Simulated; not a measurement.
**An input for Pt**

We look at Pt: an experimental structure (space group Fm-3m), with 1 atom per cell. The computed pressure is over 10 GPa in size, so the cell is far from the computed equilibrium volume. Source: COD entry 1011114; the sample's temperature and pressure aren't taken into account, and it need not be the stable phase.

Theory: DFT, PBE, PAW, plane waves, scalar-relativistic.

```yaml
crystal:
  lattice:
    - [0.0, 1.939, 1.939]
    - [1.939, 0.0, 1.939]
    - [1.939, 1.939, 0.0]
  atoms:
    - { symbol: Pt, position: [0.0, 0.0, 0.0] }
hamiltonian:
  xc: pbe
  pseudopotentials: { kind: paw }
basis:
  ecutwfc: 420
kpoints:
  mp_grid: { grid: [13, 13, 13] }
scf:
  occupations: { method: fermi_dirac, width: 0.05 }
  lower_state_search: "off"
  algorithm: density_mixing
  max_iter: 100
  mixing: { algorithm: anderson, ndim: 8, beta: 1.5 }
output:
  forces: true
  stress: true
```

Command:
```sh
dft run input.yaml --threads 2 --pin off --max-ram 5120MiB --backend cpu --events-out ev --progress --plain --runs-dir out
```

Machine: 2 threads of Arm Neoverse V1, with other jobs on the host.

**Question.** Does the program run this input?

**Answer.** No, it refuses it: invalid value for `scf.mixing.beta`: must be finite and in (0, 1]; got 1.5

**Question.** What has to change?

**Answer.** The setting at fault is “Anderson, β 1.5, history 8”: with the default settings (MSR1 mixing, preconditioner none) the same cell converges in 6 iterations, with no gap on the k-mesh. Changes that cure it: β lowered to 0.375 (5 iterations).
